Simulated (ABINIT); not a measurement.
Input of an ABINIT 10.8.3 (patched build) run:

run.abi

```
# Pseudopotentials
pp_dirpath "./"
pseudos "Nb.LDA_PW-JTH.xml, C.LDA_PW-JTH.xml"

# Structure
acell 3*1.0
rprim
     0.0000000000     4.2226875118     4.2226875118
     4.2226875118     0.0000000000     4.2226875118
     4.2226875118     4.2226875118     0.0000000000
ntypat 2
znucl 41 6
natom 2
typat 1 2
xcart
     0.0000000000     0.0000000000     0.0000000000
     4.2226875118     4.2226875118     4.2226875118

# Plane-wave basis
ecut 20.0
pawecutdg 40.0

# k points
kptopt 1
ngkpt 13 13 13
nshiftk 1
shiftk 0.0 0.0 0.0

# Exchange and correlation
ixc 7

# Bands and occupations
nband 13
occopt 3
tsmear 0.00183747

# SCF cycle
nstep 100
tolvrs 1.0e-9

# Output
iomode 3
prtwf 0
prtden 0
prteig 0
prtebands 0
enunit 2
```

Potentials or basis: JTH PAW LDA v2.0.

The run is started by

```bash
$ abinit run.abi > log 2>&1
```

(1) Estimate the band gap on the k mesh.

(2) Predict the pressure.

Answers

(1) none (metal or under the smearing width).

(2) -9.6 GPa.

Run time: the LDA single point behind this (2 atoms in its input) took 25 s of wall time on one thread of Arm Neoverse V1. The host was shared with other jobs.
